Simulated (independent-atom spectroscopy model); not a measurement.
Simulated characterisation of ZrAl

Density 5.002 g/cm³ (from a DFT-relaxed cell); formula mass 118 g/mol; mass fractions Zr 77.2 %, Al 22.8 %.

**Photoelectron survey.** Simulated survey. Each area is atoms × Dirac-Hartree-Slater cross section × dipole angular factor (unpolarised light) × TPP-2M mean free path, with flat transmission and tabulated elemental binding energies, so there are no chemical shifts. The TPP-2M gap parameter is set to 0, which shortens the paths if the solid is an insulator. At this photon energy non-dipole terms are ignored and TPP-2M is extrapolated. Listed are full shells bound by more than 14 eV, with kinetic energy above 150 eV and area above 1 % of the strongest (a doublet is listed only if both partners pass the cuts on binding and kinetic energy, and then whole if its stronger partner passes 1 %); Auger lines and the 2s levels of N, O and F are left out, and shallow levels are bands in real solids.

Conditions: photon energy 9251.7 eV, 90° between source and analyser.

```
binding energy (eV)  assignment  relative intensity
               27.1    Zr 4p3/2                 2.2
               28.5    Zr 4p1/2                 1.2
               50.6       Zr 4s                 3.7
              117.8       Al 2s                 2.4
              178.8    Zr 3d5/2                 1.6
              181.1    Zr 3d3/2                 1.2
              329.8    Zr 3p3/2                15.8
              343.5    Zr 3p1/2                 8.9
              430.3       Zr 3s                21.9
             1559.0       Al 1s                33.5
             2223.0    Zr 2p3/2                87.3
             2307.0    Zr 2p1/2                48.8
             2532.0       Zr 2s               100.0
```

**Electron-excited X-ray lines.** Line intensities are computed for a thin foil, without absorption or detector efficiency. Only a fixed set of main lines is modelled (Kα, Kβ; from Sc Lℓ, Lη, Lα, Lβ1-4,6,15, Lγ1-3; from Gd Mα and Mβ, which are rough), and Siegbahn partners within 80 eV are merged at their weighted mean. Lines under 0.5 % are left out.

Conditions: 80 keV beam, spectrum up to 10 keV.

Peaks as energy (keV) (assignment, relative intensity): 1.487 (Al Kα1,2, 79.3), 1.554 (Al Kβ1,3, 1.0), 1.792 (Zr Lℓ, 3.9), 1.876 (Zr Lη, 1.4), 2.042 (Zr Lα1,2, 100.0), 2.124 (Zr Lβ1, 41.2), 2.171 (Zr Lβ6, 0.63), 2.196 (Zr Lβ3,4, 6.5), 2.219 (Zr Lβ2,15, 1.2), 2.304 (Zr Lγ1, 0.51), 2.503 (Zr Lγ2,3, 0.95).

**Photon attenuation.** Mixture-rule values, computed from tabulated elemental coefficients (Elam et al. 2002): photoabsorption, coherent and incoherent scattering.

| hν (keV) | μ/ρ (cm²/g) | half-value layer (mm) | photo (%) | coherent (%) | incoherent (%) |
| --- | --- | --- | --- | --- | --- |
| 19.7 | 58.89 | 0.0235 | 98.5 | 1.3 | 0.2 |
| 20 | 56.65 | 0.0245 | 98.5 | 1.3 | 0.2 |
| 21.3 | 48.15 | 0.0288 | 98.3 | 1.4 | 0.2 |
| 50 | 4.850 | 0.286 | 93.4 | 4.0 | 2.6 |
| 100 | 0.7842 | 1.77 | 76.9 | 7.4 | 15.7 |
| 300 | 0.1255 | 11.0 | 19.2 | 6.0 | 74.8 |
| 356 | 0.1087 | 12.8 | 13.8 | 5.0 | 81.2 |
| 425 | 0.09573 | 14.5 | 9.7 | 4.0 | 86.3 |
| 511 | 0.08525 | 16.3 | 6.7 | 3.2 | 90.1 |
| 661.7 | 0.07352 | 18.8 | 4.1 | 2.2 | 93.7 |

**Electron mean free paths.** Computed with TPP-2M (inelastic) and free-atom Dirac partial waves (elastic, transport); the effective attenuation length for overlayers is L = λ(1 − 0.738 ω) with albedo ω = λ/(λ + λ_tr). The TPP-2M gap parameter is set to 0, which shortens the paths if the solid is an insulator. Both formulas are extrapolated above 2 keV.

TPP-2M valence count per formula unit: 7; free-electron plasmon energy 15.7 eV.

| energy (eV) | inelastic λ (nm) | elastic (nm) | transport (nm) | albedo | attenuation length (nm) |
| --- | --- | --- | --- | --- | --- |
| 162 | 0.661 | 0.316 | 1.17 | 0.361 | 0.485 |
| 200 | 0.741 | 0.360 | 1.34 | 0.357 | 0.546 |
| 700 | 1.71 | 0.755 | 4.44 | 0.278 | 1.36 |
| 1200 | 2.57 | 1.05 | 8.68 | 0.229 | 2.14 |
| 2000 | 3.85 | 1.45 | 17.2 | 0.183 | 3.33 |
| 5820 | 9.25 | 3.01 | 83.4 | 0.100 | 8.57 |
| 8000 | 12.1 | 3.79 | 137 | 0.081 | 11.4 |
| 10000 | 14.6 | 4.46 | 194 | 0.070 | 13.9 |
